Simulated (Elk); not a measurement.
# Moving the functional in Na2S

```cif
data_structure
_symmetry_space_group_name_H-M 'Fm-3m'
_symmetry_Int_Tables_number 225
_cell_length_a 6.5470
_cell_length_b 6.5470
_cell_length_c 6.5470
_cell_angle_alpha 90.000
_cell_angle_beta 90.000
_cell_angle_gamma 90.000
_cell_volume 280.63
loop_
_atom_site_label
_atom_site_type_symbol
_atom_site_symmetry_multiplicity
_atom_site_Wyckoff_symbol
_atom_site_fract_x
_atom_site_fract_y
_atom_site_fract_z
_atom_site_occupancy
S1 S 4 a 0.00000 0.00000 0.00000 1
Na1 Na 8 c 0.25000 0.25000 0.75000 1
```

Kept alike: task band structure; k mesh 7 × 7 × 7; occupations fermi-dirac, width 0.05 eV; no spin polarisation. Program: Elk, all-electron APW+lo. The mesh is that of the run's cell of 3 atoms. No spin-orbit coupling.

| run | band gap (eV) |
| --- | --- |
| A | 2.362 |
| B | 2.237 |
| C | 4.771 |

Gaps are the smaller of the mesh's and the band path's.

Q: The runs differ in the functional alone: LDA; PBEsol; TB-mBJ. Which run is which?

A: Run A is PBEsol; run B is LDA; run C is TB-mBJ. The band gap runs from 2.237 (LDA) to 4.771 eV (TB-mBJ).

Wall-clock times with 3 atoms in the input: LDA band structure, 5.3 s; PBEsol band structure, 6 s; TB-mBJ band structure, 14 s. They ran on 8 threads of AMD EPYC 9R45 (Zen 5). Launch command: `OMP_NUM_THREADS=8 elk`. This isn't a like-for-like benchmark. The hosts were shared with other jobs.
